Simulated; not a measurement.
# Putting Li into WS2

Theory: DFT PBE+D3(BJ), scalar-relativistic, plane waves, PAW.

Settings: cutoff 420 eV, Γ-centred mesh 12×12×2 on the computed 6-atom cell, Gaussian smearing of 0.02 eV; no spin polarisation for the host; each changed cell takes a mesh and smearing chosen by its own gap and starts from the host's moments or customary ones, or runs without spin. Cells and atoms are relaxed to the nearest stationary point that keeps the symmetry of their start (forces under 0.02 to 0.04 eV/Å, stress under 0.1 to 0.2 GPa); energies are at zero smearing, without zero-point or thermal terms.

Relaxed host (gap on the mesh 0.89 eV):

```yaml
crystal:
  lattice:
    - [3.15379, 0.00000, 0.00000]
    - [-1.57689, 2.73126, 0.00000]
    - [0.00000, 0.00000, 12.14476]
  atoms:
    - { symbol: W, position: [0.33333, 0.66667, 0.25000] }
    - { symbol: W, position: [0.66667, 0.33333, 0.75000] }
    - { symbol: S, position: [0.33333, 0.66667, 0.62032] }
    - { symbol: S, position: [0.66667, 0.33333, 0.12032] }
    - { symbol: S, position: [0.33333, 0.66667, 0.87968] }
    - { symbol: S, position: [0.66667, 0.33333, 0.37968] }
```

Cases: (1) 2 Li in a 1×1×1 repeat of the cell, at (0.000 0.000 0.000), (0.000 0.000 0.500) in fractions of that repeat, 2.33 Å from the nearest atom of the relaxed host.

The table gives the energy per Li taken from Li metal (negative: uptake is favourable), the mean voltage, the swelling and the final surroundings.

```
case formula energy per Li (eV) mean voltage (V)  ΔV (%) principal strains (%) nearest host atoms of the first Li gap (eV)
   1    LiWS2               -0.40              0.40   +11.8        +13.1 -0.6 -0.6                   6 (S) from 2.54 Å         0
```

Each ion keeps what symmetry its start has, so a lower place off a symmetric site can be missed, above all for H.

Voltages count 1 electron per Li and hold for the ions inside the host, not for its break-up into other phases.

Relaxed structure of case 1:

```xyz
8
Lattice="3.1349 0.0000 0.0000 -1.5675 2.7149 0.0000 0.0000 0.0000 13.7399" Properties=species:S:1:pos:R:3 pbc="T T T"
W     0.0000    1.8100    3.4350
W     1.5675    0.9050   10.3049
S     0.0000    1.8100    8.6462
S     1.5675    0.9050    1.7762
S     0.0000    1.8100   11.9636
S     1.5675    0.9050    5.0937
Li    0.0000    0.0000    0.0000
Li    0.0000    0.0000    6.8699
```

Spin-orbit coupling is left out.

Cost: 3 runs of about 4.5 core-minutes in all, on Intel Xeon Platinum 8581C (Emerald Rapids) (shared hosts).